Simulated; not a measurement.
**BaGaGeH (P3m1)**

Theory: DFT PBEsol, scalar-relativistic, plane waves, PAW.

Plane waves to 420 eV, a k mesh through Γ of 12×12×8 on the computed 4-atom cell and Gaussian smearing (0.01 eV); no spin polarisation.

The structure is relaxed at this level of theory with its symmetry kept. Whether it is the stable form of this composition wasn't checked.

```cif
data_structure
_symmetry_space_group_name_H-M 'P3m1'
_symmetry_Int_Tables_number 156
_cell_length_a 4.3065
_cell_length_b 4.3065
_cell_length_c 5.0945
_cell_angle_alpha 90.000
_cell_angle_beta 90.000
_cell_angle_gamma 120.000
_cell_volume 81.82
loop_
_atom_site_label
_atom_site_type_symbol
_atom_site_symmetry_multiplicity
_atom_site_Wyckoff_symbol
_atom_site_fract_x
_atom_site_fract_y
_atom_site_fract_z
_atom_site_occupancy
Ba1 Ba 1 a 0.00000 0.00000 0.99458 1
Ga1 Ga 1 c 0.66667 0.33333 0.54181 1
Ge1 Ge 1 b 0.33333 0.66667 0.44150 1
H1 H 1 c 0.66667 0.33333 0.88201 1
```

```
Space group                                                                                                                                 : P3m1 (No. 156)
Volume per atom                                                                                                                             : 20.46 Å³
Formation energy from the elements' standard states (uncorrected)                                                                           : -0.565 eV/atom
Kohn–Sham band gap                                                                                                                          : 0.18 eV, indirect from (-0.020, 0.009, -0.500) to A
Löwdin character of the top 1 eV of the valence band                                                                                        : Ge 4p 64 %, Ga 4p 11 %, H 1s 7 %, unprojected 9 %
Electron masses at the edge by Cartesian direction of the standard setting (m_e; degenerate bands sorted by energy; no spin-orbit coupling) : x: 0.026; y: 0.026; z: 0.10
Hole masses at the edge by Cartesian direction of the standard setting (m_e; degenerate bands sorted by energy; no spin-orbit coupling)     : x: 0.12; y: 0.88; z: 0.26
Bulk modulus                                                                                                                                : 47 GPa
Its pressure derivative                                                                                                                     : 4.1
Bader charges (e)                                                                                                                           : Ba (1 in the cell) 1.19, Ga (1 in the cell) 0.20, Ge (1 in the cell) -0.87, H (1 in the cell) -0.52
```

Spin-orbit coupling is left out, which matters for the bands of heavy elements.

Cost: 8 runs of about 23 core-minutes in all, on Arm Neoverse V1 (shared hosts).